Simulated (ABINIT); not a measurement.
Runs of ABINIT 10.8.3 (patched build) on SnS. It takes space group F-43m (No. 216, cubic). The conventional cell has a = 6.530 Å, b = 6.530 Å, c = 6.530 Å, α = 90.00°, β = 90.00°, γ = 90.00°. Around Sn (site symmetry -43m) lie 4 S at 2.83 Å. S (site symmetry -43m) is surrounded by 4 Sn at 2.83 Å. Measurements of this composition are mostly on another form, of space group No. 62.

| task | level | potentials or basis | cutoff (eV) | fine-grid cutoff | gap on the mesh (eV) | pressure (GPa) |
| --- | --- | --- | --- | --- | --- | --- |
| single point | PBE | JTH PAW PBE v2.0 | 599 | 1197.3 eV | (b) | -0.1 |
| band structure | TB-mBJ | JTH PAW LDA v2.0 | 707 | 1306.15 eV | (a) | - |
| band structure | PBEsol | JTH PAW PBE v2.0 | 599 | 1197.3 eV | 0.32 | -1.8 |
| band structure | LDA | JTH PAW LDA v2.0 | 599 | 1197.3 eV | 0.29 | -2.9 |
| band structure | r2SCAN | JTH PAW PBE v2.0 | 707 | 1306.15 eV | (c) | -0.9 |

Alike in all rows: no spin polarisation; cell as given; k mesh 7 × 7 × 7; smearing fermi-dirac 0.05 eV.

Problem. Estimate the missing entries.

Solution. (a) 1.14; (b) 0.40; (c) 0.46.

Caveats: spin-orbit coupling is left out, which moves the levels of the heavy elements; the mesh misses the band edges, which the band path finds closer together (some runs); the PAW data sets were made with another functional, which shifts forces and pressure a little (some runs); an odd mesh through Γ misses points on the zone boundary, where band edges often lie (some runs); the constant c of TB-mBJ comes from the pseudo density here, which moves gaps by up to 0.3 eV between sets of potentials (some runs).

A k mesh can miss the band edges, and the runs leave out spin-orbit coupling on Sn.

Wall-clock times with 2 atoms in the input: PBE single point, 29 s; LDA band structure, 1.7 min; PBEsol band structure, 1.7 min; r2SCAN band structure, 8.7 min; TB-mBJ band structure, 14 min. They ran on one thread of Intel Xeon Platinum 8488C (Sapphire Rapids). Launch command: `abinit run.abi > log 2>&1`. The times give a sense of scale, and aren't a controlled comparison. The hosts were shared with other jobs, which can slow a run.
